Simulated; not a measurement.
**Ni3N: from the listed structure to its properties**

Aim: for Ni3N, relax cell and atoms.

Computed with an electronic-structure code (DFT PBE, scalar-relativistic, plane waves, PAW, unless a step's input says otherwise).

**The experiment to reproduce.**

From a printed reference work, textbook, for a bulk crystal of Ni3N: lattice constant c 4.31 Å.

The runs below are set against these values where they give the same quantity.

**1. Starting point**

Symmetry: P6_322, No. 182, hexagonal system. Conventional cell: a = 4.580 Å, b = 4.580 Å, c = 4.229 Å, α = 90.00°, β = 90.00°, γ = 120.00°. Around Ni (site symmetry 2) lie 2 N at 1.87 Å. N (site symmetry 32) is surrounded by 6 Ni at 1.87 Å.

Coordinates:

```cif
data_structure
_symmetry_space_group_name_H-M 'P6_322'
_symmetry_Int_Tables_number 182
_cell_length_a 4.5797
_cell_length_b 4.5797
_cell_length_c 4.2289
_cell_angle_alpha 90.000
_cell_angle_beta 90.000
_cell_angle_gamma 120.000
_cell_volume 76.81
loop_
_atom_site_label
_atom_site_type_symbol
_atom_site_symmetry_multiplicity
_atom_site_Wyckoff_symbol
_atom_site_fract_x
_atom_site_fract_y
_atom_site_fract_z
_atom_site_occupancy
Ni1 Ni 6 g 0.00000 0.67224 0.50000 1
N1 N 2 c 0.66667 0.33333 0.75000 1
```

The structure comes from the Materials Project (structure only).

**2. Quick check of gap, pressure and forces**

Contents of input.yaml:

```yaml
crystal:
  lattice:
    - [4.5797245533, 0.0, 0.0]
    - [-2.2898622767, 3.9661578055, 0.0]
    - [0.0, 0.0, 4.22891415]
  atoms:
    - { symbol: Ni, position: [0.0, 0.6722354, 0.5] }
    - { symbol: Ni, position: [0.0, 0.3277646, 0.0] }
    - { symbol: Ni, position: [0.6722354, 0.6722354, 0.0] }
    - { symbol: Ni, position: [0.6722354, 0.0, 0.5] }
    - { symbol: Ni, position: [0.3277646, 0.3277646, 0.5] }
    - { symbol: Ni, position: [0.3277646, 0.0, 0.0] }
    - { symbol: "N", position: [0.66666667, 0.33333333, 0.75] }
    - { symbol: "N", position: [0.33333333, 0.66666667, 0.25] }
basis:
  ecutwfc: 420
kpoints:
  mp_grid: { grid: [6, 6, 4] }
hamiltonian:
  xc: pbe
scf:
  occupations: { method: gaussian, width: 0.1 }
output:
  forces: true
  stress: true
  eigenvalues: true
```

On the command line:

```bash
$ dft run input.yaml --threads 2 --pin off --max-ram 5120MiB --backend cpu --events-out ev --progress --plain --runs-dir out
```

What it wrote, cut to the lines that bear on the results:

```text
Warning: RAYON_NUM_THREADS=2 ignored (pool sized by the plan → 2); use --threads N
[...]
Pseudopotentials: kind: paw
Pseudopotential: Ni, paw, valence charge 18, recommended cutoff 420 eV (normal), Ni.paw
Pseudopotential: N, paw, valence charge 5, recommended cutoff 420 eV (normal), N.paw
Functional definition: PBE
[...]
Crystal: 8 atoms, lattice volume = 76.814 Å³
Basis set: ecut = 420 eV, 1521 PW (Γ), exchange–correlation on 64×64×60 points (8 copies of the dense FFT grid, shifted against one another)
Bands: 71, of which v1, the nominal top of the filled ones, is band 59 counted from 1 (58 counted from 0)
Symmetry: 12 space group operations
Space group: P6322 (ITA 182), of the structure as read, at distance tolerance 4.3e-5 Å
k-points: 21 of 144 (time reversal used)
[...]
SCF iter   1: F=—  HF=-35805.929666 eV  |F-HF|=—  |Δ(HF+E_count)|=         —  Δρ=1.42e-2  dr2=4.19e-2  ethr=1.77e-3  ⟨swp⟩=5.3  Hψ=4447  notcnv=0  defer=32
[...]
SCF iter   7: F=-35805.914388 eV  HF=-35805.914388 eV  |F-HF|=3.89e-9  |Δ(HF+E_count)|=   6.71e-8  Δρ=8.08e-6  dr2=3.97e-8  ethr=8.47e-11  ⟨swp⟩=9.9  Hψ=7074  notcnv=0
[...]
SCF converged after 7 iterations
Free energy (F): -35805.914388 eV
[...]
E sigma→0 (E₀):  -35805.902301 eV
Entropy (-TS):   -0.024173 eV (-3.022 meV/atom)
Fermi energy:    17.750166 eV
[...]
--- Forces (eV/Å), atoms counted from 1 ---
  atom   1  Ni    -0.01099160     0.01903801     0.00000000
  atom   2  Ni     0.01099160    -0.01903801     0.00000000
  atom   3  Ni     0.01099160     0.01903801     0.00000000
  atom   4  Ni     0.02198320     0.00000000     0.00000000
  atom   5  Ni    -0.01099160    -0.01903801     0.00000000
  atom   6  Ni    -0.02198320    -0.00000000     0.00000000
  atom   7  N      0.00000000     0.00000000     0.00000000
  atom   8  N     -0.00000000    -0.00000000     0.00000000
[...]
--- Stress (GPa, compression-positive) ---
        6.979228      -0.000000      -0.000000
        0.000000       6.979228       0.000000
       -0.000000       0.000000       7.393302
  P = ⅓ Tr σ = 7.1173 GPa (71.173 kbar)
--- Band table (eV; the first three rows and the last of 21) ---
[...]
```

Wall time 6.5 s (2 threads of Intel Xeon Platinum 8175M at 2.50GHz (Skylake/Cascade Lake), shared host); peak memory 0.43 GiB.

Read-out: pressure 7.1 GPa, largest force 0.02 eV/Å, gap on this mesh none (metal). By this gap the next run takes a mesh of 9×9×8.

(Part 1 of 2 ends here.)
